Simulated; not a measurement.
# CsSn2Br5: the band gap up the ladder of functionals

The task here is to estimate one member of a computed series from the others.

Code: an electronic-structure code. PAW datasets, plane waves. Computed at 0 K without zero-point motion; spin polarisation is off.

### The cell

The cell was relaxed beforehand with r2SCAN.

The symmetry is I4/mcm (No. 140, tetragonal); conventional cell a = 8.575 Å, c = 15.653 Å, 35.97 Å³ an atom. Near Cs stand 10 Br at 3.75–3.91 Å; near Sn stand 4 Br at 2.72–3.13 Å; near Br stand 1 Sn at 2.72 Å and 2 Cs at 3.75 Å; near Br stand 4 Sn at 3.13 Å and 2 Cs at 3.91 Å.

Coordinates:

```cif
data_structure
_symmetry_space_group_name_H-M 'I4/mcm'
_symmetry_Int_Tables_number 140
_cell_length_a 8.5755
_cell_length_b 8.5755
_cell_length_c 15.6529
_cell_angle_alpha 90.000
_cell_angle_beta 90.000
_cell_angle_gamma 90.000
_cell_volume 1151.10
loop_
_atom_site_label
_atom_site_type_symbol
_atom_site_symmetry_multiplicity
_atom_site_Wyckoff_symbol
_atom_site_fract_x
_atom_site_fract_y
_atom_site_fract_z
_atom_site_occupancy
Cs1 Cs 4 a 0.00000 0.00000 0.25000 1
Sn1 Sn 8 h 0.68737 0.18737 0.00000 1
Br1 Br 16 l 0.84019 0.34019 0.12727 1
Br2 Br 4 c 0.50000 0.50000 0.00000 1
```

The first run:

input.yaml

```yaml
crystal:
  lattice:
    - [-4.2877490304, 4.2877490304, 7.8264569055]
    - [4.2877490304, -4.2877490304, 7.8264569055]
    - [4.2877490304, 4.2877490304, -7.8264569055]
  atoms:
    - { symbol: Cs, position: [0.25, 0.25, 0.0] }
    - { symbol: Cs, position: [0.75, 0.75, 0.0] }
    - { symbol: Sn, position: [0.187365199, 0.687365199, 0.874730398] }
    - { symbol: Sn, position: [0.687365199, 0.812634801, 0.5] }
    - { symbol: Sn, position: [0.312634801, 0.187365199, 0.5] }
    - { symbol: Sn, position: [0.812634801, 0.312634801, 0.125269602] }
    - { symbol: Br, position: [0.4674616781, 0.9674616781, 0.1803783676] }
    - { symbol: Br, position: [0.2129166895, 0.7129166895, 0.1803783676] }
    - { symbol: Br, position: [0.5325383219, 0.0325383219, 0.8196216324] }
    - { symbol: Br, position: [0.0325383219, 0.2129166895, 0.5] }
    - { symbol: Br, position: [0.7129166895, 0.5325383219, 0.5] }
    - { symbol: Br, position: [0.9674616781, 0.7870833105, 0.5] }
    - { symbol: Br, position: [0.5, 0.5, 0.0] }
    - { symbol: Br, position: [0.0, 0.0, 0.0] }
    - { symbol: Br, position: [0.7870833105, 0.2870833105, 0.8196216324] }
    - { symbol: Br, position: [0.2870833105, 0.4674616781, 0.5] }
kpoints:
  mp_grid: { grid: [4, 4, 4] }
  band_path:
    path:
      - [[0.0, 0.0, 0.0], [-1.357901765106e-17, 1.357901765106e-17, 0.5], [0.25, 0.25, 0.25], [1.668191494865e-17, 0.5, -1.668191494865e-17], [0.0, 0.0, 0.0], [0.5, 0.5, -0.5], [0.3250357671411, 0.6749642328589, -0.3250357671411]]
      - [[-0.3250357671411, 0.3250357671411, 0.3250357671411], [0.0, 0.0, 0.0]]
      - [[-1.357901765106e-17, 1.357901765106e-17, 0.5], [-0.1500715342821, 0.1500715342821, 0.5]]
      - [[0.5, 0.5, -0.1500715342821], [0.5, 0.5, -0.5]]
    npoints: 10
hamiltonian:
  xc: pbe
scf:
  occupations: { method: fermi_dirac, width: 0.02 }
  n_extra_bands: 8
output:
  forces: true
  stress: true
  eigenvalues: true
```

Steps of the session up to this table: PBE bands along the symmetry lines; r2SCAN; HSE06; PBE+SOC; PBE0.

One of the session's tables, all rows but one given; the rest of the session is left out.

```
  level  gap (eV)
    PBE      2.39
 r2SCAN         ?
  HSE06      3.17
PBE+SOC      2.33
   PBE0      3.84
```

Q: Estimate the row for r2SCAN from the others.

As computed: gap (eV): 2.70. In the column «gap (eV)» it lies between PBE (2.39) and HSE06 (3.17).

What this shows: The gap runs from 2.33 eV (PBE+SOC) to 3.84 eV (PBE0). Against HSE06, PBE is short by 0.78 eV, at 76 % of it, and r2SCAN 85 %. PBE0 lies 0.68 eV above HSE06, which differs from it by screening the long-range exchange.

To keep in mind: Warnings in the runs' records: stress scf threshold loose, stress exchange threshold loose.

Timing: 5 timed runs behind this (inputs of 16 atoms) took 11 s to 7.6 min of wall time each (median 19 s), on one NVIDIA H100 GPU, with 2 threads of AMD EPYC 7R13 (Zen 3). Of these: PBE band structure, 11 s; r2SCAN single point, 15 s; HSE06 single point, 7.2 min; PBE0 single point, 7.6 min. Each time covers all that its run computed. The hosts were shared, so the times are rough. The program was a development build.
